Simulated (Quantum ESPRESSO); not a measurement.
Te2Pd (Merenskyite): equation of state with PBEsol

The system is Te2Pd (Merenskyite).

```
Te Pd
1.0
     4.03650    0.00000    0.00000
    -2.01825    3.49571    0.00000
     0.00000    0.00000    5.12620
Te Pd
2 1
Direct
  0.66667 0.33333 0.75000
  0.33333 0.66667 0.25000
  0.00000 0.00000 0.00000
```

```
Program             : Quantum ESPRESSO 7.5
Task                : equation of state
Functional          : PBEsol
Potentials or basis : GBRV 1.5 PBEsol
Cutoff              : 612 eV
Density cutoff      : 4898 eV
k mesh              : 8 × 8 × 5
Occupations         : fermi-dirac, width 0.05 eV
Spin                : no spin polarisation
```

```
Equilibrium volume                        : 24.99 Å³/atom
Bulk modulus at fixed shape and positions : 92 GPa
Pressure derivative of the bulk modulus   : 5.0
```

Energy against volume, from the lowest point:
| volume (Å³/atom) | energy (meV/atom) |
| --- | --- |
| 22.664 | 75.56 |
| 23.147 | 45.46 |
| 23.629 | 23.71 |
| 24.111 | 9.42 |
| 24.593 | 1.76 |
| 25.075 | 0.00 |
| 25.558 | 3.49 |

All runs of the series together: 3 min on 2 threads of Arm Neoverse V2 (shared host).

Caveat: the cell was scaled at fixed shape and fractional positions, which overstates the stiffness of a crystal with free parameters, most of all of layers and chains. The run has no spin-orbit coupling, so splittings on Te are missing.
